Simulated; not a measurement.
Ti2CN under changes of volume

One of the cells (9.832 Å³/atom); the others are scaled copies at fixed shape and fractional positions:

```xyz
4
Lattice="1.5136 0.8739 4.9555 -1.5136 0.8739 4.9555 0.0000 -1.7478 4.9555" Properties=species:S:1:pos:R:3 pbc="T T T"
Ti    0.0000    0.0000    3.7280
Ti    0.0000    0.0000   11.1385
N     0.0000    0.0000    7.4333
C     0.0000    0.0000    0.0000
```

The cell comes from a database or a generator and needn't be the stable form of this composition.

| Item | Value |
| --- | --- |
| Program | unnamed code |
| Functional | LDA |
| Potentials or basis | built-in PAW |
| Cutoff | 420 eV (not typed: the program's choice for these potentials) |
| k mesh | 10 × 10 × 10 |
| Occupations | fermi-dirac, width 0.05 eV |
| Spin | no spin polarisation |

| volume (Å³/atom) | energy over the lowest point (meV/atom) | pressure (GPa) | largest force (eV/Å) |
| --- | --- | --- | --- |
| 9.242 | ? | ? | ? |
| 9.439 | 0.00 | -2.1 | 0.217 |
| 9.636 | 6.19 | -7.9 | 0.173 |
| 9.832 | 19.11 | -13.1 | 0.132 |
| 10.029 | 38.12 | -17.7 | 0.094 |
| 10.226 | 62.53 | -21.9 | 0.057 |
| 10.422 | 91.83 | -25.7 | 0.022 |

Q: What does the run at 9.242 Å³/atom give?

A: Energy over the lowest point 1.31 meV/atom; pressure 4.4 GPa; largest force 0.262 eV/Å.

Worked out: A Birch-Murnaghan fit of order 3 (a polynomial in V^(-2/3)) to the other rows has its minimum at 9.37 Å³/atom, just outside them, with B0 = V·E''(V) = 299 GPa and B' = 4.0 at fixed shape and positions, which overstates the stiffness. It gives 1.24 meV/atom at 9.242 Å³/atom, against the run's 1.31, and -dE/dV = 4.3 GPa, against 4.4.

Energies are extrapolated to zero smearing.

Caveats: the PAW data sets come from PBE, with cores solved anew for the run's functional, which leaves a small shift of forces and pressure.

Run times: 7 timed runs behind this (LDA single point; inputs of 4 atoms) took 2.8 to 4.1 s of wall time each (median 3 s), on 2 threads of Arm Neoverse V1. Launch command: `dft run input.yaml --threads 2 --pin off --max-ram 5632MiB --backend cpu --events-out ev --progress --plain --runs-dir out`. The hosts were shared with other jobs. The program was a development build.
